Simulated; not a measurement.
The system is BeSe.

```
CELL_PARAMETERS angstrom
0.00000 2.53500 2.53500
2.53500 0.00000 2.53500
2.53500 2.53500 0.00000
ATOMIC_POSITIONS crystal
Se 0.75000 0.75000 0.75000
Be 0.00000 0.00000 0.00000
```

| Property | Result |
| --- | --- |
| Program | unnamed code |
| Task | relaxation of cell and atoms |
| Functional | HF |
| Potentials or basis | built-in PAW |
| Cutoff | 420 eV (not typed: the program's choice for these potentials) |
| k mesh | 5 × 5 × 5 |
| Occupations | fermi-dirac, width 0.05 eV |
| Spin | no spin polarisation |

At the start: volume 16.29 Å³/atom.

**Question.** Where does the relaxation end?

**Answer.** It ends after 5 steps and the volume is 18.13 Å³/atom (+11.3 %); space group F-43m (No. 216, to 0.05 Å).

The path:
```csv
step,energy change (eV),largest force (eV/Å),volume (Å³)
1,0.0000,0.0000,32.58
2,-0.1042,0.0000,35.67
3,-0.1064,0.0000,36.18
4,-0.1064,0.0000,36.26
5,-0.1078,0.0000,36.26
```

Final structure:
```
Se Be
1.0
     0.00000    2.62704    2.62704
     2.62704    0.00000    2.62704
     2.62704    2.62704    0.00000
Se Be
1 1
Direct
  0.75000 0.75000 0.75000
  0.00000 0.00000 0.00000
```

Caveat: the k mesh is coarse (spacing up to 0.43 Å⁻¹), so the values aren't converged, least of all with exact exchange; the plane-wave basis is chosen anew once the cell has moved, so the energies of steps on either side of that aren't comparable; the volume moved by +11 % from the deposited cell, more than functionals usually miss; the PAW data sets come from PBE, with cores solved anew for the run's functional, which leaves a small shift of forces and pressure.

Time and hardware: a run of the HF cell relaxation behind this (2 atoms in its input) took 2.2 min of wall time on 2 threads of AMD EPYC (Zen 3), with a peak memory of 0.79 GiB. Command: `dft run input.yaml --threads 2 --pin off --max-ram 5632MiB --backend cpu --events-out ev --progress --plain --runs-dir out`. The host was shared, and the program was a development build.
